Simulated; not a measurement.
BaMn2Sb2:

```xyz
5
Lattice="-2.2652 2.2652 6.4719 2.2652 -2.2652 6.4719 2.2652 2.2652 -6.4719" Properties=species:S:1:pos:R:3 pbc="T T T"
Ba    0.0000    0.0000    0.0000
Sb    0.0000    0.0000    4.7085
Sb    0.0000    0.0000    8.2353
Mn    2.2652    0.0000    3.2360
Mn    0.0000    2.2652    3.2360
```

The cell is a database's computed one.

Alike in all runs: program unnamed; functional PBEsol; potentials or basis built-in PAW; cutoff 420 eV (not typed: the program's choice for these potentials); k mesh 8 × 8 × 8; occupations fermi-dirac, width 0.05 eV.

The same cell was started in several ways:

```tsv
start	free energy over the lowest (meV/atom)	net moment (μB)	site or absolute moments (μB)	gap
collinear spin, ferrimagnetic start of up to 4 μB	0.0	0.00	Ba -0.00; Sb -0.00; Mn +3.65, -3.65	none (metal or under the smearing width)
collinear spin, ferromagnetic start of up to 4 μB	92.8	7.66	Ba +0.05; Sb -0.05; Mn +3.59	none (metal or under the smearing width)
no spin polarisation	460.5	-	-	none (metal or under the smearing width)
collinear spin, antiferromagnetic start of up to 4 μB	0.0	0.00	Ba -0.00; Sb -0.00; Mn +3.65, -3.65	none (metal or under the smearing width)
collinear spin, random start of up to 2.32 μB	0.0	0.00	Ba -0.00; Sb -0.00; Mn -3.65, +3.65	none (metal or under the smearing width)
collinear spin, ferromagnetic start of up to 5.5 μB	92.8	7.66	Ba +0.05; Sb -0.05; Mn +3.59	none (metal or under the smearing width)
```

The spin-polarised runs without a constraint all converged, yet they end up to 93 meV/atom apart: a converged run can sit in a state that isn't the lowest. Allowing spin polarisation gains 461 meV/atom. A still lower state may exist.

Caveats: the magnetic or orbital state may not be the lowest (some runs); forces of over 1 eV/Å show positions far from the minimum, so gaps and moduli don't describe the material at rest (some runs).

Run times: 6 timed runs behind this (PBEsol single point; inputs of 5 atoms) needed 19 to 82 s of wall time each (median 64 s), on 2 threads of Arm Neoverse V1. Launch command: `dft run input.yaml --threads 2 --pin off --max-ram 5632MiB --backend cpu --events-out ev --progress --plain --runs-dir out`. The hosts were shared, so the times are rough. The program was a development build.
